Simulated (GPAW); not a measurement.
Here is a GPAW 26.7.0 calculation.

Contents of run.py:

```python
import spglib
from ase import Atoms
from ase.eos import EquationOfState
from ase.io import Trajectory, read
from ase.units import GPa
from gpaw import GPAW, PW

atoms = read('GaSb.cif')
cell, positions, numbers = spglib.find_primitive(
    (atoms.cell[:], atoms.get_scaled_positions(), atoms.numbers), symprec=1e-4)
atoms = Atoms(numbers, cell=cell, scaled_positions=positions, pbc=True)

traj = Trajectory('eos.traj', 'w')
volumes, energies = [], []
for x in [0.94, 0.96, 0.98, 1.0, 1.02, 1.04, 1.06]:
    a = atoms.copy()
    a.set_cell(atoms.cell * x**(1 / 3), scale_atoms=True)
    calc = GPAW(mode=PW(800),
                xc='LDA',
                kpts={'size': (6, 6, 6), 'gamma': True},
                occupations={'name': 'fermi-dirac', 'width': 0.05},
                setups='hgh',
                nbands=-9,
                convergence={'density': 1e-05, 'energy': 1e-05},
                maxiter=150,
                txt=f'eos-{x:.2f}.txt')
    a.calc = calc
    energies.append(a.get_potential_energy(force_consistent=True))
    volumes.append(a.get_volume())
    p = -a.get_stress()[:3].mean() / GPa
    calc.write(f'eos-{x:.2f}.gpw')
    traj.write(a)
    print(f'{x:.2f} {volumes[-1]:10.4f} A^3 {energies[-1]:14.6f} eV {p:9.3f} GPa', flush=True)

v0, e0, B = EquationOfState(volumes, energies, eos='birchmurnaghan').fit()
print(f'V0 = {v0:.4f} A^3, E0 = {e0:.6f} eV, B0 = {B / GPa:.2f} GPa')
```

File GaSb.cif:

```cif
data_GaSb
_cell_length_a 6.11800000
_cell_length_b 6.11800000
_cell_length_c 6.11800000
_cell_angle_alpha 90.00000000
_cell_angle_beta 90.00000000
_cell_angle_gamma 90.00000000
_space_group_name_H-M_alt 'F-43m'
_space_group_name_Hall 'F -4 2 3'
_space_group_IT_number 216
loop_
_space_group_symop_operation_xyz
'x,y,z'
'y,-x,-z'
'-x,-y,z'
'-y,x,-z'
'x,-y,-z'
'y,x,z'
'-x,y,-z'
'-y,-x,z'
'z,x,y'
'-z,y,-x'
'z,-x,-y'
'-z,-y,x'
'-z,x,-y'
'z,y,x'
'-z,-x,y'
'z,-y,-x'
'y,z,x'
'-x,-z,y'
'-y,z,-x'
'x,-z,-y'
'-y,-z,x'
'x,z,y'
'y,-z,-x'
'-x,z,-y'
'x,y+1/2,z+1/2'
'y,-x+1/2,-z+1/2'
'-x,-y+1/2,z+1/2'
'-y,x+1/2,-z+1/2'
'x,-y+1/2,-z+1/2'
'y,x+1/2,z+1/2'
'-x,y+1/2,-z+1/2'
'-y,-x+1/2,z+1/2'
'z,x+1/2,y+1/2'
'-z,y+1/2,-x+1/2'
'z,-x+1/2,-y+1/2'
'-z,-y+1/2,x+1/2'
'-z,x+1/2,-y+1/2'
'z,y+1/2,x+1/2'
'-z,-x+1/2,y+1/2'
'z,-y+1/2,-x+1/2'
'y,z+1/2,x+1/2'
'-x,-z+1/2,y+1/2'
'-y,z+1/2,-x+1/2'
'x,-z+1/2,-y+1/2'
'-y,-z+1/2,x+1/2'
'x,z+1/2,y+1/2'
'y,-z+1/2,-x+1/2'
'-x,z+1/2,-y+1/2'
'x+1/2,y,z+1/2'
'y+1/2,-x,-z+1/2'
'-x+1/2,-y,z+1/2'
'-y+1/2,x,-z+1/2'
'x+1/2,-y,-z+1/2'
'y+1/2,x,z+1/2'
'-x+1/2,y,-z+1/2'
'-y+1/2,-x,z+1/2'
'z+1/2,x,y+1/2'
'-z+1/2,y,-x+1/2'
'z+1/2,-x,-y+1/2'
'-z+1/2,-y,x+1/2'
'-z+1/2,x,-y+1/2'
'z+1/2,y,x+1/2'
'-z+1/2,-x,y+1/2'
'z+1/2,-y,-x+1/2'
'y+1/2,z,x+1/2'
'-x+1/2,-z,y+1/2'
'-y+1/2,z,-x+1/2'
'x+1/2,-z,-y+1/2'
'-y+1/2,-z,x+1/2'
'x+1/2,z,y+1/2'
'y+1/2,-z,-x+1/2'
'-x+1/2,z,-y+1/2'
'x+1/2,y+1/2,z'
'y+1/2,-x+1/2,-z'
'-x+1/2,-y+1/2,z'
'-y+1/2,x+1/2,-z'
'x+1/2,-y+1/2,-z'
'y+1/2,x+1/2,z'
'-x+1/2,y+1/2,-z'
'-y+1/2,-x+1/2,z'
'z+1/2,x+1/2,y'
'-z+1/2,y+1/2,-x'
'z+1/2,-x+1/2,-y'
'-z+1/2,-y+1/2,x'
'-z+1/2,x+1/2,-y'
'z+1/2,y+1/2,x'
'-z+1/2,-x+1/2,y'
'z+1/2,-y+1/2,-x'
'y+1/2,z+1/2,x'
'-x+1/2,-z+1/2,y'
'-y+1/2,z+1/2,-x'
'x+1/2,-z+1/2,-y'
'-y+1/2,-z+1/2,x'
'x+1/2,z+1/2,y'
'y+1/2,-z+1/2,-x'
'-x+1/2,z+1/2,-y'
loop_
_atom_site_label
_atom_site_type_symbol
_atom_site_symmetry_multiplicity
_atom_site_Wyckoff_symbol
_atom_site_fract_x
_atom_site_fract_y
_atom_site_fract_z
_atom_site_occupancy
Sb1 Sb 4 c 0.2500000000 0.2500000000 0.2500000000 1
Ga1 Ga 4 a 0.0000000000 0.0000000000 0.0000000000 1
```

Potentials or basis: HGH pseudopotentials, pw.

Command:

```console
$ OMP_NUM_THREADS=1 python run.py
```

Problem. What does it give for the equilibrium volume?

Solution. 26.63 Å³/atom (rough: see the caveat).

Problem. What does it give for the bulk modulus?

Solution. 54 GPa (rough).

Energy against volume, from the lowest point:
| volume (Å³/atom) | energy (meV/atom) |
| --- | --- |
| 26.907 | 0.00 |
| 27.480 | 3.72 |
| 28.052 | 11.09 |
| 28.625 | 21.53 |
| 29.197 | 34.64 |
| 29.770 | 50.26 |
| 30.342 | 68.17 |

Caveat: the minimum lies near or beyond the end of the volumes run; HGH potentials are hard and often keep d shells in the core, so these values are rough. Spin-orbit coupling is left out, which matters for the levels of Sb.

Time and hardware: the LDA equation of state behind this (2 atoms in its input) took 28 s of wall time on one thread of AMD EPYC 9R45 (Zen 5). The host was shared with other jobs, which can slow a run.
